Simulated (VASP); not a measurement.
The system is H4IN.

```
I N H
1.0
     6.14945    0.00000    0.00000
     0.00000    6.14945    0.00000
     0.00000    0.00000    4.41368
I N H
2 2 8
Cartesian
  3.0747 0.0000 2.4210
  0.0000 3.0747 1.9927
  0.0000 0.0000 0.0000
  3.0747 3.0747 0.0000
  0.0000 0.8459 0.5945
  0.0000 5.3035 0.5945
  3.0747 3.9207 3.8192
  3.0747 2.2288 3.8192
  0.8459 0.0000 3.8192
  5.3035 0.0000 3.8192
  3.9207 3.0747 0.5945
  2.2288 3.0747 0.5945
```

The cell comes from a database or a generator and needn't be the stable form of this composition.

```yaml
Program: VASP 6.6.1
Task: single point
Functional: PBE
Potentials_or_basis: VASP PAW PBE potentials, release 64 (I, N, H)
Cutoff: 520 eV
k_mesh: 5 × 5 × 6
Occupations: fermi-dirac, width 0.05 eV
Spin: no spin polarisation
```

On this cell: pressure 1.2 GPa; largest force 0.310 eV/Å; band gap on the k mesh 3.67 eV, direct.

The same run follows on a disturbed copy (atoms moved at random, drawn with an rms of 0.05 Å):

```xyz
12
Lattice="6.1495 0.0000 0.0000 0.0000 6.1495 0.0000 0.0000 0.0000 4.4137" Properties=species:S:1:pos:R:3 pbc="T T T"
I     3.0797    0.0132    2.3920
I    -0.0380    3.1176    2.0063
N    -0.0141   -0.0027    0.0196
N     3.0637    3.0586    0.0059
H    -0.0114    0.8432    0.5684
H    -0.0268    5.2486    0.5585
H     3.0369    3.9231    3.7790
H     3.0706    2.2589    3.8200
H     0.7889    0.0505    3.8048
H     5.2626   -0.0508    3.8451
H     3.8765    3.0858    0.5648
H     2.2005    3.0744    0.5652
```

What does the disturbed cell give?

The energy moves by +16.3 meV/atom; pressure 2.0 GPa; largest force 3.207 eV/Å; band gap on the k mesh 3.64 eV, direct.

Forces on the atoms (eV/Å):
```
I   -0.023 -0.077  0.135
I    0.075 -0.037 -0.099
N   -1.045 -1.161 -1.017
N   -1.685  2.233 -1.568
H   -0.199  0.796  1.029
H    0.375  0.314  0.329
H    0.140 -0.619  0.633
H    0.020 -1.483 -0.861
H    0.656 -0.266 -0.428
H    0.211  0.342  0.077
H    1.785  0.052  1.357
H   -0.309 -0.093  0.414
```

Stress tensor (GPa, compression positive):
```
 2.34 -0.26  0.34
-0.26  1.24  1.91
 0.34  1.91  2.28
```

Caveats: spin-orbit coupling is left out, which moves the levels of the heavy elements; an odd mesh through Γ misses points on the zone boundary, where band edges often lie.

Cost: of two timed runs behind this (PBE single point; inputs of 12 atoms), the shorter needed 88 s of wall time and the longer 6.3 min, on one MPI rank of Intel Xeon Platinum 8488C (Sapphire Rapids). Launch command: `mpirun -np 1 vasp_std > vasp.out`. The hosts were shared, so the times are rough.
